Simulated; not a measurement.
PtSe2 (Sudovikovite): the effect of functional

PtSe2 (Sudovikovite):

```xyz
3
Lattice="3.6480 0.0000 0.0000 -1.8240 3.1592 0.0000 0.0000 0.0000 4.9587" Properties=species:S:1:pos:R:3 pbc="T T T"
Pt    0.0000    0.0000    0.0000
Se    1.8240    1.0531    3.7190
Se    0.0000    2.1062    1.2397
```

The cell isn't the ideal one: volume scaled by 0.94.

Alike in all runs:

* Program: an electronic-structure code
* Task: single point
* Potentials or basis: all-electron LAPW, scalar-relativistic
* Cutoff: 308 eV (chosen from the basis error)
* Basis error allowed: 0.002 eV/atom
* k mesh: 8 × 8 × 5
* Occupations: fermi-dirac, width 0.05 eV
* Spin: no spin polarisation

| functional | pressure (GPa) | largest force (eV/Å) |
| --- | --- | --- |
| LDA | 9.1 | 1.05 |
| PBEsol | ? | ? |
| r2SCAN | 15.3 | 1.24 |

Question: What does the run with functional PBEsol give?

Answer: Pressure 12.0 GPa; largest force 1.21 eV/Å.

Caveats: forces of over 1 eV/Å show positions far from the minimum, so gaps and moduli don't describe the material at rest.

Wall times with 3 atoms in the input: LDA single point, 15 s; PBEsol single point, 16 s; r2SCAN single point, 18 s. They ran on 2 threads of Intel Xeon Platinum 8375C (Ice Lake). This isn't a like-for-like benchmark. The hosts were shared, and the program was a development build.
